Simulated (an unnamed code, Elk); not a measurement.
**MgSe: Fourier components of the all-electron density**

```xyz
2
Lattice="0.0000 2.7337 2.7337 2.7337 0.0000 2.7337 2.7337 2.7337 0.0000" Properties=species:S:1:pos:R:3 pbc="T T T"
Mg    0.0000    0.0000    0.0000
Se    2.7337    2.7337    2.7337
```

Atoms are numbered in the order listed.

The cell is the one relaxed in the Materials Project (mp-10760), not relaxed further here; entries there can be hypothetical.

Method: Elk 11.2.3 with local patches, DFT, PBE, all-electron APW+lo, Dirac cores, scalar-relativistic bands.

Numerical set-up: a Γ-centred 8×8×8 k mesh, Fermi–Dirac smearing of 0.0136 eV, R·Kmax = 8 on the mean sphere radius, lmax = 10, no spin polarisation; local orbitals for empty d or f shells were added to the species files; the unnamed code's LAPW agrees with Elk's plain run of this crystal within 0.15 eV in the gap (where the two part, Elk's levels and gaps are left out).

|F| is in electrons for the cell listed above (2 atoms), for atoms at rest (no thermal factor, no anomalous dispersion); h k l refer to that cell's reciprocal vectors, one member of each set of equal d and |F|.

| h k l | count | d (Å) | sin θ/λ (1/Å) | F modulus (e) |
| --- | --- | --- | --- | --- |
| 1 0 0 | 8 | 3.1566 | 0.158 | ? |
| 1 0 1 | 6 | 2.7337 | 0.183 | 36.72 |
| 1 0 -1 | 12 | 1.9330 | 0.259 | 32.53 |
| 2 1 2 | 24 | 1.6485 | 0.303 | ? |
| 0 2 0 | 8 | 1.5783 | 0.317 | 29.85 |
| 2 0 2 | 6 | 1.3669 | 0.366 | 27.90 |
| 0 2 -1 | 24 | 1.2543 | 0.399 | ? |
| 2 -1 1 | 24 | 1.2226 | 0.409 | 26.11 |
| 3 2 3 | 24 | 1.1160 | 0.448 | 24.58 |
| 3 0 0 | 8 | 1.0522 | 0.475 | 12.97 |
| 1 -2 -2 | 24 | 1.0522 | 0.475 | 12.98 |
| 4 2 2 | 12 | 0.9665 | 0.517 | 22.05 |

Task: Fill in the row 0 2 -1.

Result: |F| = 14.09 e.

Task: Fill in the row 1 0 0.

Result: |F| = 19.68 e.

Task: Fill in the row 2 1 2.

Result: |F| = 15.68 e.

Task: What is F(000)?

Result: The number of electrons in the cell, 46.

Wall time of the runs with 2 atoms in the input: unnamed code, 7.8 s on one thread (processor not recorded). Some hosts were shared, so the times are rough. The unnamed code was a development build.
